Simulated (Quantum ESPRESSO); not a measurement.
# MnSe (Fm-3m) in Quantum ESPRESSO: a series of runs, part 2 of 2

Quantum ESPRESSO 7.5. Earlier steps stand in the parts before.

### 3 Single point, PBEsol+U, collinear spin, ferromagnetic start

File pw.in:

```
&CONTROL
  calculation = 'scf'
  prefix = 'pwscf'
  outdir = './tmp'
  pseudo_dir = './pseudo'
  tprnfor = .true.
  tstress = .true.
  disk_io = 'nowf'
/
&SYSTEM
  ibrav = 0
  nat = 2
  ntyp = 2
  ecutwfc = 45
  ecutrho = 360
  nbnd = 20
  occupations = 'smearing'
  smearing = 'gaussian'
  degauss = 0.00367493
  nspin = 2
  starting_magnetization(1) = 0.3333
  starting_magnetization(2) = 0
  tot_magnetization = 5
/
&ELECTRONS
  conv_thr = 8d-08
  electron_maxstep = 120
  mixing_beta = 0.3
  mixing_ndim = 12
/
ATOMIC_SPECIES
Mn    54.9380 mn_pbesol_v1.5.uspp.F.UPF
Se    78.9710 se_pbesol_v1.uspp.F.UPF
CELL_PARAMETERS angstrom
   0.0000000000    2.7239995800    2.7239995800
   2.7239995800    0.0000000000    2.7239995800
   2.7239995800    2.7239995800    0.0000000000
ATOMIC_POSITIONS crystal
Mn     0.0000000000    0.0000000000    0.0000000000
Se     0.5000000000    0.5000000000    0.5000000000
K_POINTS automatic
3 3 3 0 0 0
HUBBARD {atomic}
U Mn-3d 4.0
```

Potentials or basis: GBRV 1.5 PBEsol.

Command:

```bash
$ OMP_NUM_THREADS=1 pw.x -in pw.in > pw.out
```

pw.out:

```text
This program is part of the open-source Quantum ESPRESSO suite
     for quantum simulation of materials; please cite
[... 9 lines left out ...]
     --------------------
     sticks:   dense  smooth     PW     G-vecs:    dense   smooth      PW
     Sum        1303     661    199                31283    11113    1807

     Using Slab Decomposition

     bravais-lattice index     =            0
     lattice parameter (alat)  =       7.2798  a.u.
     unit-cell volume          =     272.8021 (a.u.)^3
     number of atoms/cell      =            2
     number of atomic types    =            2
     number of electrons       =        21.00 (up:  13.00, down:   8.00)
     number of Kohn-Sham states=           20
     kinetic-energy cutoff     =      45.0000  Ry
     charge density cutoff     =     360.0000  Ry
     scf convergence threshold =      8.0E-08
     mixing beta               =       0.3000
     number of iterations used =           12  plain     mixing
     Exchange-correlation= SLA  PW   PSX  PSC
[... 384 lines left out ...]
    18.1404  20.8833  21.4262  25.9858

     the spin up/dw Fermi energies are    10.0884    9.3076 ev

!    total energy              =    -254.32438741 Ry
     estimated scf accuracy    <       0.00000003 Ry
     smearing contrib. (-TS)   =      -0.00000000 Ry
     internal energy E=F+TS    =    -254.32438741 Ry

     The total energy is F=E-TS. E is the sum of the following terms:
     one-electron contribution =    -140.30304659 Ry
     hartree contribution      =      77.15799228 Ry
     xc contribution           =     -55.94987227 Ry
     ewald contribution        =    -135.28609034 Ry
     Hubbard energy            =       0.05662951 Ry

     total magnetization       =     5.00 Bohr mag/cell
     absolute magnetization    =     5.00 Bohr mag/cell

     convergence has been achieved in  11 iterations

     negative rho (up, down):  0.000E+00 3.329E-04

     Forces acting on atoms (cartesian axes, Ry/au):

     atom    1 type  1   force =    -0.00000000   -0.00000000    0.00000000
     atom    2 type  2   force =     0.00000000    0.00000000   -0.00000000

     Total force =     0.000000     Total SCF correction =     0.000000

     Computing stress (Cartesian axis) and pressure

     negative rho (up, down):  0.000E+00 3.329E-04
          total   stress  (Ry/bohr**3)                   (kbar)     P=       39.96
   0.00027166   0.00000000   0.00000000           39.96        0.00        0.00
   0.00000000   0.00027166   0.00000000            0.00       39.96        0.00
   0.00000000   0.00000000   0.00027166            0.00        0.00       39.96

=------------------------------------------------------------------------------=
   JOB DONE.
=------------------------------------------------------------------------------=
```

Run time: 14 s. Hardware: 1 thread of Arm Neoverse V1, shared host; peak memory 0.15 GiB.

Results:

```
Free energy                                           : -3460.2596 eV
Pressure                                              : 4.0 GPa
Net moment                                            : 5.00 μB per cell
Absolute moment                                       : 5.00 μB per cell
Site moments                                          : Mn +4.55; Se +0.11 μB
Valence electrons inside the program's atomic spheres : Mn 13.29; Se 4.44
```

Eigenvalues of the final occupation matrices:
| site | spin | trace | eigenvalues |
| --- | --- | --- | --- |
| Mn 1 3d | 1 | 4.99 | 1.00 1.00 1.00 1.00 1.00 |
| Mn 1 3d | 2 | 0.43 | 0.03 0.03 0.03 0.17 0.17 |

Caveat: the k mesh is coarse (spacing up to 0.67 Å⁻¹), so the values aren't converged; the total moment is fixed, so each spin has its own Fermi level; a cell with one magnetic atom can't hold antiferromagnetic order, which such compounds often take. The state reached can hang on the start; a lower one may exist.

### 4 Single point, PBEsol+U, collinear spin, ferromagnetic start

pw.in: that of step 3 with these lines changed.

```diff
@@ -7,3 +7,3 @@
   tstress = .true.
-  disk_io = 'nowf'
+  disk_io = 'low'
 /
@@ -22,3 +22,2 @@
   starting_magnetization(2) = 0
-  tot_magnetization = 5
 /
```

File pp_density.in:

```
&INPUTPP
  prefix = 'pwscf'
  outdir = './tmp'
  filplot = 'density.dat'
  plot_num = 0
/
&PLOT
  nfile = 1
  filepp(1) = 'density.dat'
  iflag = 3
  output_format = 6
  fileout = 'density.cube'
/
```

File pp_potential.in:

```
&INPUTPP
  prefix = 'pwscf'
  outdir = './tmp'
  filplot = 'potential.dat'
  plot_num = 11
/
&PLOT
  nfile = 1
  filepp(1) = 'potential.dat'
  iflag = 3
  output_format = 6
  fileout = 'potential.cube'
/
```

File pp_spin.in:

```
&INPUTPP
  prefix = 'pwscf'
  outdir = './tmp'
  filplot = 'spin.dat'
  plot_num = 6
/
&PLOT
  nfile = 1
  filepp(1) = 'spin.dat'
  iflag = 3
  output_format = 6
  fileout = 'spin.cube'
/
```

Command:

```bash
$ OMP_NUM_THREADS=1 pw.x -in pw.in > pw.out
$ OMP_NUM_THREADS=1 pp.x -in pp_density.in > pp_density.out
$ OMP_NUM_THREADS=1 pp.x -in pp_potential.in > pp_potential.out
$ OMP_NUM_THREADS=1 pp.x -in pp_spin.in > pp_spin.out
```

Wall time 16 s (1 thread of Arm Neoverse V1, shared host); peak memory 0.15 GiB.

It converged, with:

```yaml
Free_energy: -3460.2596 eV
Pressure: 4.0 GPa
Band_gap_on_the_k_mesh: 1.19 eV, indirect (least direct gap 1.93 eV)
Net_moment: 5.00 μB per cell
Absolute_moment: 5.00 μB per cell
Site_moments: Mn +4.55; Se +0.11 μB
Valence_electrons_inside_the_program's_atomic_spheres: Mn 13.29; Se 4.44
```

Levels at points of the mesh, in eV from the valence-band top:
Spin up:
```tsv
k point	band 9	band 10	band 11	band 12	band 13	band 14	band 15	band 16	band 17	band 18
(0.00, 0.00, 0.00)	-5.60	-5.60	-0.96	-0.96	-0.96	1.19	8.40	8.40	8.40	9.57
```
Spin down:
```tsv
k point	band 4	band 5	band 6	band 7	band 8	band 9	band 10	band 11	band 12	band 13
(0.00, 0.00, 0.00)	-46.10	-13.74	-0.74	-0.74	-0.74	1.64	1.64	2.10	2.10	2.10
```

Eigenvalues of the final occupation matrices:
```csv
site,spin,trace,eigenvalues
Mn 1 3d,1,4.99,1.00 1.00 1.00 1.00 1.00
Mn 1 3d,2,0.43,0.03 0.03 0.03 0.17 0.17
```

Caveat: the k mesh is coarse (spacing up to 0.67 Å⁻¹), so the values aren't converged; an odd mesh through Γ misses points on the zone boundary, where band edges often lie; a cell with one magnetic atom can't hold antiferromagnetic order, which such compounds often take. The state reached can hang on the start; a lower one may exist.
